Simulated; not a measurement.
## Na2S: the effect of functional

Crystal: Na2S.

```xyz
3
Lattice="0.0000 3.2293 3.2293 3.2293 0.0000 3.2293 3.2293 3.2293 0.0000" Properties=species:S:1:pos:R:3 pbc="T T T"
S     0.0000    0.0000    0.0000
Na    4.8439    4.8439    4.8439
Na    1.6146    1.6146    1.6146
```

The cell isn't the ideal one: volume scaled by 0.96.

Alike in all runs:

- Program: an electronic-structure code
- Task: single point
- Potentials or basis: all-electron LAPW, scalar-relativistic
- Cutoff: 148 eV (chosen from the basis error)
- Basis error allowed: 0.002 eV/atom
- k mesh: 7 × 7 × 7
- Occupations: fermi-dirac, width 0.05 eV
- Spin: no spin polarisation

| functional | gap on the mesh (eV) | pressure (GPa) |
| --- | --- | --- |
| LDA | ? | ? |
| PBEsol | 2.49 | 0.6 |
| r2SCAN | 3.18 | 0.8 |

What does the run with functional LDA give?

gap on the mesh 2.37 eV; pressure -1.1 GPa.

Wall time of the runs with 3 atoms in the input: LDA single point, 1.7 s; PBEsol single point, 1.8 s; r2SCAN single point, 2.5 s. They ran on 2 threads of Arm Neoverse V1. This isn't a like-for-like benchmark. The hosts were shared with other jobs. The program was a development build.
